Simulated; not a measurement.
# ZnS: how well frozen cores do

The same cell of ZnS is computed with all-electron LAPW, frozen-core PAW and datasets made for this crystal, to set the results side by side.

Method: DFT PBE, scalar-relativistic.

**Experimental background.**

From a printed reference work, monograph, for a bulk crystal of ZnS at 4 K: band gap 3.911 eV (direct).

The results are compared with them further down.

## 1. Starting point

Symmetry: P6_3mc, No. 186, hexagonal system. The conventional cell has a = 3.811 Å, b = 3.811 Å, c = 6.234 Å, α = 90.00°, β = 90.00°, γ = 120.00°. Around Zn (site symmetry 3m) lie 4 S at 2.31 to 2.40 Å. S (site symmetry 3m) is surrounded by 4 Zn at 2.31 to 2.40 Å.

Structure file:

```cif
data_structure
_symmetry_space_group_name_H-M 'P6_3mc'
_symmetry_Int_Tables_number 186
_cell_length_a 3.8110
_cell_length_b 3.8110
_cell_length_c 6.2340
_cell_angle_alpha 90.000
_cell_angle_beta 90.000
_cell_angle_gamma 120.000
_cell_volume 78.41
loop_
_atom_site_label
_atom_site_type_symbol
_atom_site_symmetry_multiplicity
_atom_site_Wyckoff_symbol
_atom_site_fract_x
_atom_site_fract_y
_atom_site_fract_z
_atom_site_occupancy
Zn1 Zn 2 b 0.33333 0.66667 0.00000 1
S1 S 2 b 0.33333 0.66667 0.38500 1
```

The file gives the conventional cell by its symmetry; the runs use the cell typed in the input.

The cell is a deposited one (Crystallography Open Database entry 9008878); the temperature and pressure of the measurement aren't taken into account, and nothing was relaxed.

Atoms are numbered in the order of the input: Zn1, Zn2, S3, S4.

## 2. All-electron LAPW

The input, input.yaml:

```yaml
crystal:
  lattice:
    - [3.8109987816, 0.0, 0.0]
    - [-1.9054993908, 3.3004217586, 0.0]
    - [0.0, 0.0, 6.234]
  atoms:
    - { symbol: Zn, position: [0.3333333333, 0.6666666667, 0.0] }
    - { symbol: Zn, position: [0.6666666667, 0.3333333333, 0.5] }
    - { symbol: S, position: [0.3333333333, 0.6666666667, 0.385] }
    - { symbol: S, position: [0.6666666667, 0.3333333333, 0.885] }
kpoints:
  mp_grid: { grid: [8, 8, 5] }
  band_path:
    path:
      - [0.0, 0.0, 0.0]
      - [0.5, 0.0, 0.0]
      - [0.3333333333, 0.3333333333, 0.0]
      - [0.0, 0.0, 0.0]
      - [0.0, 0.0, 0.5]
      - [0.5, 0.0, 0.5]
      - [0.3333333333, 0.3333333333, 0.5]
      - [0.0, 0.0, 0.5]
      - [0.5, 0.0, 0.5]
    npoints: 14
scf:
  occupations: { method: fermi_dirac, width: 0.03 }
hamiltonian:
  xc: pbe
  pseudopotentials: { kind: all_electron, lapw: { basis_error: 0.001 } }
output:
  forces: true
  stress: true
  eigenvalues: true
  fatbands: true
  populations: true
  dos: { projected: true, de: 0.2, e_range: [-14, 8] }
```

Launch:

```sh
$ dft run input.yaml --threads 1 --pin off --max-ram 4096MiB --backend cpu --events-out ev --progress --plain --runs-dir out
```

The log of the run:

```text
Zn: projections on atomic orbitals take those of the free atom 1s2 2s2 2p6 3s2 3p6 3d10 4s2, of charge +0.00 (hamiltonian.pseudopotentials.projection_atoms)
S: projections on atomic orbitals take those of the free atom 1s2 2s2 2p6 3s2 3p4, of charge +0.00 (hamiltonian.pseudopotentials.projection_atoms)
LAPW: plane waves up to 8.700 Å⁻¹, error target 1.0e-3 eV per atom; small_component_spin mean_spin; S in spheres of 1.027 Å, 14 of its electrons in bands, Dirac shells []; Zn in spheres of 1.287 Å, 20 of its electrons in bands, Dirac shells []
Engine: dft
Pseudopotentials: kind: all_electron
Pseudopotential: Zn, LAPW, valence charge 20, Koelling and Harmon's equation, gaussian nucleus
Pseudopotential: S, LAPW, valence charge 14, Koelling and Harmon's equation, gaussian nucleus
Functional definition: PBE
  parameter kappa = 0.804
  parameter beta = 0.06672455060314922
  exchange = pbe_x(kappa = kappa, mu = beta*pi^2/3)
  correlation = pbe_c(beta = beta)
Crystal: 4 atoms, lattice volume = 78.411 Å³
Basis set: ecut = 288.36202956670667 eV, 869 PW (Γ), exchange–correlation at level 2
Bands: 41, of which v1, the nominal top of the filled ones, is band 34 counted from 1 (33 counted from 0)
Symmetry: 12 space group operations
Space group: P63mc (ITA 186), of the structure as read, at distance tolerance 4.3e-5 Å
k-points: 30 of 320 (time reversal used)
Non-local potential: Zn, projectors of the file, none
Non-local potential: S, projectors of the file, none
Initial density: superposition of atomic densities (chi_scale 0.1, normalization cell, long waves kept (reshape's long-wave potential 0.00 eV rms))
Initial wavefunctions: plane waves of lowest kinetic energy (no species holds an atomic orbital)
Functional: x = pbe(κ = 0.804, μ = 0.2195149727645171), c = pbe(β = 0.06672455060314922)
iter 1 solved again at ethr=3.11e-3 eV; its pass at ethr=1.00e-1 eV (dr2=2.11e0 eV) is discarded
SCF iter   1: F=—  HF=-119475.488392 eV  |F-HF|=—  |Δ(HF+E_count)|=         —  Δρ=4.08e-2  dr2=2.12e0  ethr=3.11e-3  ⟨swp⟩=2.0  Hψ=8343  notcnv=0
preconditioner: auto → Resta (q_TF=auto, 2.664 Å⁻¹)  ε∞=6.0  [insulator: Δε(μ)=2.493 eV  Ē_g=11.275 eV  σ=0.030 eV  W_gap=1.00  n_scr=22 (ndim 8)  ℏωp=25.2 eV  f_vac=0.102  D(μ)=0.00/eV (n_scr^D=0)  ε∞_Penn≈6.0]
SCF iter   2: F=—  HF=-119474.791795 eV  |F-HF|=—  |Δ(HF+E_count)|=   6.97e-1  Δρ=1.86e-2  dr2=3.92e-1  ethr=3.11e-3  ⟨swp⟩=2.8  Hψ=3627  notcnv=0
SCF iter   3: F=—  HF=-119474.691439 eV  |F-HF|=—  |Δ(HF+E_count)|=   1.00e-1  Δρ=1.26e-2  dr2=1.85e-1  ethr=5.77e-4  ⟨swp⟩=2.0  Hψ=3578  notcnv=0
SCF iter   4: F=—  HF=-119474.615279 eV  |F-HF|=—  |Δ(HF+E_count)|=   7.62e-2  Δρ=5.56e-3  dr2=2.96e-2  ethr=2.72e-4  ⟨swp⟩=2.3  Hψ=3596  notcnv=0
iter 5 solved again at ethr=2.06e-6 eV; its pass at ethr=4.35e-5 eV (dr2=1.40e-3 eV) is discarded
SCF iter   5: F=—  HF=-119474.622564 eV  |F-HF|=—  |Δ(HF+E_count)|=         —  Δρ=1.16e-3  dr2=1.40e-3  ethr=2.06e-6  ⟨swp⟩=2.0  Hψ=6104  notcnv=0
the basis was enlarged: its passes take 3.6 MiB over the memory plan, 1 of 1 planned eigensolver slots
SCF iter   6: F=—  HF=-119474.624251 eV  |F-HF|=—  |Δ(HF+E_count)|=   1.69e-3  Δρ=4.18e-4  dr2=2.16e-4  ethr=2.06e-6  ⟨swp⟩=3.0  Hψ=3639  notcnv=0
SCF iter   7: F=—  HF=-119474.624724 eV  |F-HF|=—  |Δ(HF+E_count)|=   4.73e-4  Δρ=9.65e-5  dr2=1.22e-5  ethr=3.18e-7  ⟨swp⟩=3.0  Hψ=3805  notcnv=0  defer=1
SCF iter   8: F=—  HF=-119474.624755 eV  |F-HF|=—  |Δ(HF+E_count)|=   3.14e-5  Δρ=2.69e-5  dr2=7.98e-7  ethr=1.80e-8  ⟨swp⟩=3.0  Hψ=3753  notcnv=0
SCF iter   9: F=-119474.624756 eV  HF=-119474.624756 eV  |F-HF|=4.37e-8  |Δ(HF+E_count)|=   8.18e-7  Δρ=5.71e-6  dr2=3.39e-8  ethr=1.17e-9  ⟨swp⟩=3.0  Hψ=3720  notcnv=0
SCF 1 converged in 9 iterations: F = -119474.624756 eV  dr2 = 3.39e-8
NSCF: frozen V_eff on 113 k-points
SCF converged after 9 iterations
Free energy (F): -119474.624756 eV
Harris-Foulkes:  -119474.624756 eV  (|F-HF|=4.37e-8)
Internal energy: -119474.624756 eV  (E = F + TS)
E sigma→0 (E₀):  -119474.624756 eV
Fermi energy:    8.539458 eV
--- Per-component energies (eV) ---
  E_band       = -3755.399809
  E_kinetic    = 121370.539182
  E_xc         = -5298.234023
  E_electrostatic = -235546.929915  (all electrons and nuclei)
  E_smearing   = -0.000000  (= −TS)
  E_closure    = 0.000000  (closes the sum)
  E_atoms      = -119460.994694  (free atoms, spherical and without spin; not in F)
  Σ components = -119474.624756   (vs F -119474.624756, Δ=0.00e0)
  Basis errors (estimates in eV, not in F): energy 4.5e-4 per atom: plane waves 4.1e-4 (2.4e-4 summed), levels above the bands 1.6e-93, relativity 2.5e-8, radial functions 3.8e-5, core shells 1.3e-10; eigenvalues (radial functions only) 1.1e-6; not estimated: angular momenta, meshes, grids; target (lapw.basis_error) 1.0e-3; muffin-tin radii S 1.027 Å, Zn 1.287 Å
--- Forces (eV/Å), atoms counted from 1 ---
  atom   1  Zn     0.00000000     0.00000000     0.31926889
  atom   2  Zn    -0.00000000    -0.00000000     0.31926889
  atom   3  S     -0.00000000     0.00000000    -0.31928029
  atom   4  S     -0.00000000    -0.00000000    -0.31928029
  max |Σ_I F_I| component: 2.28e-5 eV/Å
--- Stress (GPa, compression-positive) ---
        3.018540       0.000000      -0.000000
        0.000000       3.018540       0.000000
       -0.000000       0.000000       0.996502
  P = ⅓ Tr σ = 2.3445 GPa (23.445 kbar)
--- Band table (eV; the first three rows and the last of 30) ---
  k-point 0: bands = ["-197.2566", "-197.2566", "-142.0305", "-142.0305", "-142.0304", "-142.0304", "-142.0238", "-142.0238", "-117.4718", "-117.4718", "-71.6445", "-71.6443", "-71.6395", "-71.6395", "-71.6395", "-71.6395", "-5.7939", "-4.8705", "1.0341", "1.0341", "1.0984", "1.0984", "1.1074", "1.5148", "1.5148", "1.5948", "1.5948", "1.7545", "2.2373", "6.5430", "6.5430", "7.3884", "7.3884", "7.3996", "9.6502", "10.3947", "13.6787", "13.6787", "13.9832", "14.9865", "14.9865"]
  k-point 1: bands = ["-197.2566", "-197.2566", "-142.0304", "-142.0304", "-142.0304", "-142.0304", "-142.0238", "-142.0238", "-117.4718", "-117.4718", "-71.6444", "-71.6443", "-71.6395", "-71.6395", "-71.6395", "-71.6395", "-5.7178", "-4.9737", "1.0378", "1.0378", "1.0899", "1.0899", "1.1028", "1.4269", "1.5243", "1.5243", "1.5891", "1.5891", "2.8870", "6.6179", "6.6179", "6.6307", "7.3011", "7.3011", "10.3035", "10.5019", "13.7177", "13.7319", "13.7319", "14.7618", "14.7618"]
  k-point 2: bands = ["-197.2566", "-197.2566", "-142.0304", "-142.0304", "-142.0304", "-142.0304", "-142.0238", "-142.0238", "-117.4718", "-117.4718", "-71.6444", "-71.6443", "-71.6395", "-71.6395", "-71.6395", "-71.6395", "-5.5086", "-5.2261", "1.0501", "1.0501", "1.0699", "1.0699", "1.1100", "1.1897", "1.5474", "1.5474", "1.5721", "1.5721", "4.0029", "5.3113", "6.8192", "6.8192", "7.0796", "7.0796", "10.7791", "10.9268", "13.7732", "13.9348", "13.9348", "14.3142", "14.3142"]
  k-point 29: bands = ["-197.2566", "-197.2566", "-142.0305", "-142.0305", "-142.0305", "-142.0304", "-142.0238", "-142.0238", "-117.4718", "-117.4718", "-71.6444", "-71.6444", "-71.6396", "-71.6396", "-71.6396", "-71.6396", "-4.6360", "-4.5925", "1.1685", "1.2198", "1.2267", "1.2866", "1.4025", "1.4048", "1.5268", "1.5297", "1.8282", "1.8737", "2.5925", "2.7213", "4.2347", "4.7132", "5.9193", "6.1525", "11.8300", "12.1481", "13.4382", "13.8533", "14.5020", "15.0480", "16.8156"]
--- Löwdin populations: 4 sites ---
  site symbol       q [e]
     0     Zn     28.7201
     1     Zn     28.7201
     2      S     17.0687
     3      S     17.0687
  spilling = 0.004592 (of n_electrons = 92.000000)
```

It took 73 s on 1 thread of Intel Xeon Platinum 8488C (Sapphire Rapids), shared host; peak memory 0.43 GiB.

This run gives: pressure 2.34 GPa; gap 2.25 eV, direct at Γ; largest force 0.319 eV/Å.

Levels at the path's labelled points, in eV from the valence-band top:

| point | band 31 | band 32 | band 33 | band 34 | band 35 | band 36 | band 37 |
| --- | --- | --- | --- | --- | --- | --- | --- |
| Γ | -0.86 | -0.01 | -0.01 | 0.00 | 2.25 | 3.00 | 6.28 |
| M | -3.15 | -2.25 | -1.56 | -0.98 | 3.61 | 4.26 | 5.17 |
| K | -3.87 | -2.21 | -2.21 | -2.21 | 4.47 | 5.91 | 5.91 |
| Γ | -0.86 | -0.01 | -0.01 | 0.00 | 2.25 | 3.00 | 6.28 |
| A | -0.45 | -0.45 | -0.45 | -0.45 | 3.51 | 3.51 | 6.71 |
| L | -1.66 | -1.66 | -1.53 | -1.53 | 3.61 | 3.61 | 5.14 |
| H | -3.11 | -3.11 | -1.25 | -1.25 | 4.53 | 4.53 | 6.47 |
| A | -0.45 | -0.45 | -0.45 | -0.45 | 3.51 | 3.51 | 6.71 |
| L | -1.66 | -1.66 | -1.53 | -1.53 | 3.61 | 3.61 | 5.14 |

States per cell in windows of 1 eV (zero at the valence-band top; grid of 0.20 eV, so sharp peaks spill over the borders):

| from | to | total | Zn 3d | S 3p | Zn 4s |
| --- | --- | --- | --- | --- | --- |
| -10 | -9 | 0.00 | 0.00 | 0.00 | 0.00 |
| -9 | -8 | 0.00 | 0.00 | 0.00 | 0.00 |
| -8 | -7 | 0.00 | 0.00 | 0.00 | 0.00 |
| -7 | -6 | 11.74 | 10.37 | 1.18 | 0.17 |
| -6 | -5 | 8.27 | 8.03 | 0.10 | 0.06 |
| -5 | -4 | 2.57 | 0.49 | 1.38 | 0.58 |
| -4 | -3 | 1.46 | 0.22 | 0.98 | 0.14 |
| -3 | -2 | 2.66 | 0.25 | 2.17 | 0.09 |
| -2 | -1 | 3.94 | 0.33 | 3.39 | 0.04 |
| -1 | 0 | 1.36 | 0.12 | 1.19 | 0.00 |
| 0 | 1 | 0.00 | 0.00 | 0.00 | 0.00 |
| 1 | 2 | 0.00 | 0.00 | 0.00 | 0.00 |
| 2 | 3 | 0.02 | 0.00 | 0.00 | 0.01 |
| 3 | 4 | 1.06 | 0.00 | 0.17 | 0.42 |
| 4 | 5 | 2.77 | 0.01 | 0.51 | 0.97 |
| 5 | 6 | 2.50 | 0.01 | 0.27 | 0.36 |
| 6 | 7 | 2.27 | 0.00 | 0.15 | 0.19 |

## 3. Frozen-core PAW

input.yaml, as its differences from that of step 2:

```diff
@@ -28,3 +28,3 @@
   xc: pbe
-  pseudopotentials: { kind: all_electron, lapw: { basis_error: 0.001 } }
+  pseudopotentials: { kind: paw }
 output:
@@ -33,4 +33,9 @@
   eigenvalues: true
-  fatbands: true
+  efg: { contact_densities: true }
   populations: true
+  bader: true
   dos: { projected: true, de: 0.2, e_range: [-14, 8] }
+  write_density: true
+  write_potential: true
+  elf: true
+  volumetric_format: npy
```

Launch:

```sh
$ dft run input.yaml --threads 1 --pin off --max-ram 4096MiB --backend cpu --events-out ev --progress --plain --runs-dir out
```

The log of the run:

```text
Engine: dft
Pseudopotentials: kind: paw
Pseudopotential: Zn, paw, valence charge 12, recommended cutoff 420 eV (normal)
Pseudopotential: S, paw, valence charge 6, recommended cutoff 420 eV (normal)
Functional definition: PBE
  parameter kappa = 0.804
  parameter beta = 0.06672455060314922
  exchange = pbe_x(kappa = kappa, mu = beta*pi^2/3)
  correlation = pbe_c(beta = beta)
Crystal: 4 atoms, lattice volume = 78.411 Å³
Basis set: ecut = 420 eV, 1521 PW (Γ), exchange–correlation on 54×54×90 points (8 copies of the dense FFT grid, shifted against one another)
Bands: 22, of which v1, the nominal top of the filled ones, is band 18 counted from 1 (17 counted from 0)
Symmetry: 12 space group operations
Space group: P63mc (ITA 186), of the structure as read, at distance tolerance 4.3e-5 Å
k-points: 30 of 320 (time reversal used)
Non-local potential: Zn, projectors of the file, l = 0: 2, l = 1: 2, l = 2: 3, l = 3: 1
Non-local potential: S, projectors of the file, l = 0: 2, l = 1: 2, l = 2: 2
PAW form: soft (Blöchl's): semilocal exchange-correlation on the pseudo side does not see the compensation charge
PAW one-centre angular grid: Zn, 590 points (default); XC on 64 Gauss nodes
PAW one-centre angular grid: S, 110 points (default); XC on 64 Gauss nodes
Initial density: superposition of atomic densities (neutral atoms: chi_scale 0, normalization atom), corrected by the library's trained network
Initial wavefunctions: pseudopotential atomic-orbital guess
Functional: x = pbe(κ = 0.804, μ = 0.2195149727645171), c = pbe(β = 0.06672455060314922)
SCF iter   1: F=—  HF=-8445.420142 eV  |F-HF|=—  |Δ(HF+E_count)|=         —  Δρ=5.11e-4  dr2=1.80e-4  ethr=1.77e-3  ⟨swp⟩=6.2  Hψ=3271  notcnv=0
preconditioner: auto → Resta (q_TF=auto, 2.396 Å⁻¹)  ε∞=6.6  [insulator: Δε(μ)=2.242 eV  Ē_g=10.665 eV  σ=0.030 eV  W_gap=1.00  n_scr=22 (ndim 8)  ℏωp=25.2 eV  f_vac=0.040  D(μ)=0.00/eV (n_scr^D=0)  ε∞_Penn≈6.6]
SCF iter   2: F=—  HF=-8445.420414 eV  |F-HF|=—  |Δ(HF+E_count)|=   2.71e-4  Δρ=4.21e-4  dr2=1.11e-4  ethr=5.00e-7  ⟨swp⟩=2.6  Hψ=1558  notcnv=0
SCF iter   3: F=—  HF=-8445.420504 eV  |F-HF|=—  |Δ(HF+E_count)|=   9.07e-5  Δρ=1.76e-4  dr2=1.42e-5  ethr=3.07e-7  ⟨swp⟩=2.0  Hψ=1171  notcnv=0
SCF iter   4: F=—  HF=-8445.420441 eV  |F-HF|=—  |Δ(HF+E_count)|=   6.36e-5  Δρ=7.86e-5  dr2=5.41e-6  ethr=3.95e-8  ⟨swp⟩=2.0  Hψ=1169  notcnv=0
SCF iter   5: F=—  HF=-8445.420440 eV  |F-HF|=—  |Δ(HF+E_count)|=   4.65e-7  Δρ=3.25e-5  dr2=7.29e-7  ethr=1.50e-8  ⟨swp⟩=2.7  Hψ=1132  notcnv=0
SCF iter   6: F=-8445.420441 eV  HF=-8445.420441 eV  |F-HF|=3.70e-8  |Δ(HF+E_count)|=   4.24e-7  Δρ=9.92e-6  dr2=6.18e-8  ethr=2.78e-10  ⟨swp⟩=6.1  Hψ=4586  notcnv=0
SCF 1 converged in 6 iterations: F = -8445.420441 eV  dr2 = 6.18e-8
NSCF: frozen V_eff on 113 k-points
SCF converged after 6 iterations
Free energy (F): -8445.420441 eV
Harris-Foulkes:  -8445.420441 eV  (|F-HF|=3.70e-8)
Internal energy: -8445.420441 eV  (E = F + TS)
E sigma→0 (E₀):  -8445.420441 eV
Fermi energy:    7.004531 eV
--- Per-component energies (eV) ---
  E_band       = 12.309029
  E_kinetic    = 477.241331
  E_local      = -4081.368111  (includes V_loc(G=0)·N_el)
  E_nonlocal   = 1285.435437
  E_hartree    = 1707.469486
  E_xc         = -469.097822
  E_vxc        = -279.503108  (∫ρ·V_xc dr)
  E_paw        = -4856.936076  (= ΣΔE_a)
  E_vpaw       = -804.430452  (= ΣTr[D̂ρ^β])
  E_aug_tail   = -0.000743  (compensation charges beyond the density's cutoff)
  E_ewald      = -2508.163944
  E_smearing   = -0.000000  (= −TS)
  E_closure    = -0.000000  (closes the sum)
  Σ components = -8445.420441   (vs F -8445.420441, Δ=0.00e0)
--- Forces (eV/Å), atoms counted from 1 ---
  atom   1  Zn     0.00000000    -0.00000000     0.31948920
  atom   2  Zn     0.00000000     0.00000000     0.31948920
  atom   3  S      0.00000000    -0.00000000    -0.31949487
  atom   4  S      0.00000000     0.00000000    -0.31949487
  max |Σ_I F_I| component: 1.13e-5 eV/Å
--- Stress (GPa, compression-positive) ---
        3.006838       0.000000      -0.000000
        0.000000       3.006838       0.000000
        0.000000      -0.000000       0.982161
  P = ⅓ Tr σ = 2.3319 GPa (23.319 kbar)
--- PAW observables at the nuclei: V_zz in 10²¹ V/m², potentials from the cell's mean, atoms counted from 1 ---
  atom   1  Zn V_zz =    +1.816618   η = 0.0000   by run symmetry: allowed
            electrostatic potential = -3941.658174 V   contact ρ = 166603.904857 e/Å³
  atom   2  Zn V_zz =    +1.816618   η = 0.0000   by run symmetry: allowed
            electrostatic potential = -3941.658174 V   contact ρ = 166603.904857 e/Å³
  atom   3  S  V_zz =    -0.620944   η = 0.0000   by run symmetry: allowed
            electrostatic potential = -1633.130234 V   contact ρ = 19764.942026 e/Å³
  atom   4  S  V_zz =    -0.620944   η = 0.0000   by run symmetry: allowed
            electrostatic potential = -1633.130234 V   contact ρ = 19764.942026 e/Å³
--- Band table (eV; the first three rows and the last of 30) ---
  k-point 0: bands = ["-7.3305", "-6.4063", "-0.4999", "-0.4999", "-0.4354", "-0.4354", "-0.4266", "-0.0180", "-0.0180", "0.0620", "0.0620", "0.2205", "0.7008", "5.0088", "5.0088", "5.8552", "5.8552", "5.8661", "8.1137", "8.8581", "12.1424", "12.1424"]
  k-point 1: bands = ["-7.2544", "-6.5097", "-0.4961", "-0.4961", "-0.4440", "-0.4440", "-0.4312", "-0.1077", "-0.0084", "-0.0084", "0.0562", "0.0562", "1.3513", "5.0838", "5.0838", "5.0968", "5.7677", "5.7677", "8.7672", "8.9652", "12.1811", "12.1956"]
  k-point 2: bands = ["-7.0451", "-6.7624", "-0.4838", "-0.4838", "-0.4639", "-0.4639", "-0.4241", "-0.3446", "0.0146", "0.0146", "0.0393", "0.0393", "2.4679", "3.7769", "5.2853", "5.2853", "5.5460", "5.5460", "9.2423", "9.3901", "12.2364", "12.3987"]
  k-point 29: bands = ["-6.1717", "-6.1282", "-0.3653", "-0.3138", "-0.3071", "-0.2473", "-0.1312", "-0.1289", "-0.0062", "-0.0032", "0.2945", "0.3401", "1.0565", "1.1854", "2.6987", "3.1776", "4.3840", "4.6174", "10.2942", "10.6122", "11.9026", "12.3172"]
--- Löwdin populations: 4 sites ---
  site symbol       q [e]
     0     Zn     10.7167
     1     Zn     10.7167
     2      S      7.0873
     3      S      7.0873
  spilling = 0.010888 (of n_electrons = 36.000000)
--- Bader charges: 4 sites ---
  site symbol  charge [e]  shift [e]
     0     Zn      0.8920     0.0035
     1     Zn      0.8920     0.0035
     2      S     -0.8920     0.0035
     3      S     -0.8920     0.0035
  estimated error of the sums over rays = 4.0e-4 e
```

Wall time 42 s (1 thread of Intel Xeon Platinum 8488C (Sapphire Rapids), shared host); peak memory 0.43 GiB.

Result: pressure 2.33 GPa; gap 2.25 eV, direct at Γ; largest force 0.319 eV/Å; Vzz Zn1 1.82 (η = 0.00), S3 -0.62 (η = 0.00) (10²¹ V/m²).

| atom | Bader charge (e) | basin volume (Å³) |
| --- | --- | --- |
| Zn1 | +0.89 | 13.61 |
| S3 | -0.89 | 25.60 |

Density in a lattice plane of the grid's cell (edges 3.81 and 6.23 Å, at 0.333 of the third edge), which holds Zn and S.

Values in e/Å³, 12 rows by 8 columns:
```
 0.29  0.16  0.18  0.43  1.10  0.59  0.90  0.86
 0.21  0.09  0.10  0.33  0.97  0.86  1.01  0.73
 0.10  0.04  0.05  0.15  0.46  0.84  0.75  0.33
 0.06  0.03  0.04  0.09  0.23  0.42  0.37  0.17
 0.11  0.08  0.08  0.15  0.63  3.48  2.19  0.38
 0.24  0.20  0.20  0.29  1.63 30.80 15.22  0.81
 0.29  0.34  0.33  0.30  0.66  3.49  2.20  0.44
 0.21  0.28  0.27  0.19  0.17  0.24  0.22  0.16
 0.10  0.14  0.13  0.08  0.05  0.04  0.05  0.06
 0.06  0.08  0.08  0.06  0.05  0.05  0.05  0.05
 0.11  0.12  0.12  0.12  0.16  0.22  0.20  0.14
 0.22  0.20  0.20  0.28  0.61  0.91  0.85  0.47
```
Columns run along the first of these edges and rows up along the second, over one cell in 8 and 12 even steps from the bottom left corner. Atoms in the plane (fractional): Zn at (0.67, 0.50), S at (0.67, 0.89).

ELF in the same plane.

Ten even steps from ' ' (0.00) to '@' (0.89):
```
++::....--**@@@@##==++%%@@%%
**::....--##@@@@==  ..**@@@@
**::....--##@@%%++..::**@@%%
++::  ..--**%%@@%%%%%%@@@@##
--..    ..==##%%@@@@@@@@%%**
..        ::==++********++--
..        ....::::::::::::..
..................  ........
::--==----::....        ....
--++****++--::..        ..::
++######**==::..        ..::
**##%%####++::..........::--
**########++--....::::..::--
++********==::............--
--==++++==::..            ..
..::::::::..                
..........      ........    
............::--==++++==--::
::........--++##%%%%%%##**==
--::....::==##@@@@%%%%@@@@##
```
Columns run along the first of these edges and rows up along the second, over one cell in 14 and 20 even steps from the bottom left corner. Atoms in the plane (fractional): Zn at (0.67, 0.50), S at (0.67, 0.89).

Both are smooth fields of the valence electrons: close to the nuclei they are not physical.

The highest ELF values outside the cores: 0.90 on the S–Zn line, 0.8 Å from S.

[end of part 1 of 2]
